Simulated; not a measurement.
# LuBi2O4Cl (P4/mmm): the band gap by level of theory

All numbers come from an electronic-structure code. No magnetic order and no zero-point or thermal motion.

The cell is LuBi2O4Cl (started from an entry of an open crystallographic database); cell and atoms were relaxed with r2SCAN+rVV10. It is tetragonal, P4/mmm (No. 123); conventional cell a = 3.817 Å, c = 8.844 Å, 16.11 Å³ an atom. Around Lu lie 8 O at 2.33 Å; around Bi lie 4 O at 2.21 Å and 4 Cl at 3.33 Å; around Cl lie 8 Bi at 3.33 Å; around O lie 2 Bi at 2.21 Å and 2 Lu at 2.33 Å.

Relaxed lattice by functional, symmetry kept:
```csv
functional,k mesh,a (Å),c (Å),volume (Å³/atom)
PBE-D3(BJ),6×6×4,3.843,8.848,16.33
r2SCAN+rVV10,6×6×4,3.817,8.844,16.11
PBE-D4,6×6×4,3.842,8.857,16.35
```

Gaps on the r2SCAN+rVV10 cell, each the least over its mesh and the special points:

| level | k mesh | gap (eV) | kind | edges | least direct gap (eV) | rough cost |
| --- | --- | --- | --- | --- | --- | --- |
| LDA | 6×6×4 | 1.16 | indirect | M → Γ | 1.50 | 8 core-seconds |
| PBE | 6×6×4 | 1.32 | indirect | M → Γ | 1.63 | 14 core-seconds |
| PBE+SOC | 6×6×4 | 1.17 | indirect | M → Γ | 1.46 | 70 core-seconds |
| r2SCAN | 6×6×4 | 1.79 | indirect | M → Γ | 2.05 | 18 core-seconds |
| r2SCANh | 4×4×2 | 2.53 | indirect | R → Γ | 2.72 | 2.5 core-minutes |
| HSE06 | 4×4×2 | 2.45 | indirect | R → Γ | 2.72 | 2.1 core-minutes |
| DDH-PBE0 | 4×4×2 | 2.66 | indirect | R → Γ | 2.89 | 2.8 core-minutes |
| PBE0 | 4×4×2 | 3.14 | indirect | R → Γ | 3.41 | 2.1 core-minutes |

PBE: smearing of 0.02 eV; the others have fixed occupations.
Wave cutoffs: 420 eV, 500 eV (r2SCAN, r2SCANh).
Costs come from shared machines and give only the order; PBE's includes the band path. The runs had 4 threads of Intel(R) Xeon(R) 6975P-C (Granite Rapids), with other jobs on the host.

With HSE06 the valence top lies at R and the conduction bottom at Γ, 2.45 eV higher; the smallest vertical gap, at Γ, is 2.72 eV. Spin-orbit coupling changes the PBE gap by -0.15 eV, to 1.17 eV.

r2SCAN covers 42 % of the step from PBE to HSE06, while HSE06 needs about 7 times r2SCAN's cost (on a coarser mesh). Spin-orbit coupling moves the least or the direct gap by up to 0.17 eV, so it has to be included where a tenth of an eV counts. Among these functionals the gap stays indirect.

Only the levels marked +SOC include spin-orbit coupling.

The meshes of the hybrids are coarse, so their gaps aren't converged to the digits shown.
